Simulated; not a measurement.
A vibration from a frozen displacement in AlGaAs2

Level of theory: DFT PBEsol, scalar-relativistic, plane waves, PAW. Cutoff 420 eV, Γ-centred 12×12×12 k-points, Gaussian smearing of 0.05 eV. No spin polarisation. Energies are free energies at this smearing, counted from the undisturbed cell; pressure is positive in compression.

Zero of the scan (relaxed at this level; it needn't be the usual structure):

```
CELL_PARAMETERS angstrom
2.00427 1.15717 6.54431
-2.00427 1.15717 6.54431
0.00000 -2.31433 6.54431
ATOMIC_POSITIONS crystal
Al 0.99977 0.99977 0.99977
Ga 0.50013 0.50013 0.50013
As 0.12500 0.12500 0.12500
As 0.62509 0.62509 0.62509
```

Atom 4 (As) is moved by x along the Cartesian unit vector (0.707, 0.707, 0.000); the cell and all other atoms stay fixed. The cell's volume is 91.07 Å³; the moved atoms weigh 74.922 u together and the others 171.626 u.

| x (Å) | ΔE (meV/cell) | total force on the moved atoms along the move (eV/Å) | pressure (GPa) |
| --- | --- | --- | --- |
| -0.1000 | 50.10 | 1.0291 | 0.1315 |
| -0.0500 | 12.19 | 0.4943 | 0.0192 |
| 0.0000 | 0.00 | 0.0000 | -0.0165 |
| 0.0250 | 2.93 | -0.2329 | -0.0080 |
| 0.0750 | 25.68 | -0.6715 | 0.0575 |

Problem. What frequency belongs to this motion?

Solution. The force constant is k = −dF/dx = 9.504 eV/Å², from the parabola through x = -0.0500, 0 and 0.0250. In every cell the moved atoms swing against the rest, so the mass is μ = m₁m₂/(m₁ + m₂) = 52.154 u, and ν̃ = 521.5 cm⁻¹ × √(|k|/μ) = 223 cm⁻¹. The pattern needn't be a normal mode: ν̃² is then a weighted mean of the squared nonzero frequencies at the zone centre of this cell, taken without macroscopic field, so it lies between the lowest and the highest of them.

Problem. How far does the harmonic law reach?

Solution. At x = -0.100 Å, kx²/2 = 47.52 meV against the computed 50.10 meV (+5.4 %): the well is still close to harmonic there.

Cost: 5 runs of about 4.8 core-minutes in all, on AMD EPYC 9R45 (Zen 5) (shared hosts).

The displaced As has three Al neighbours in inclined bonds and one Ga neighbour along the trigonal axis, so this in-plane motion mainly stretches and compresses Al–As bonds while bending the Ga–As bond. The value of 223 cm⁻¹ nevertheless lies below the optical modes familiar from GaAs and AlAs. The likely reason is that moving one As sublattice against everything else, including the other As, mixes in soft acoustic branches folded to the zone centre by the cation ordering.

The well is also lopsided: the restoring force stiffens towards negative x and softens towards positive x. Negative x pushes As largely towards one Al, into the steep repulsive side of that bond, and positive x draws it away. Trigonal symmetry allows this cubic term, whose strength depends on the in-plane direction, whereas the harmonic stiffness does not. Pressure rises for displacements of either sign, so the force constant should fall as the cell expands, as expected for a motion governed by bond stretching. Stiffness along the trigonal axis remains untested.
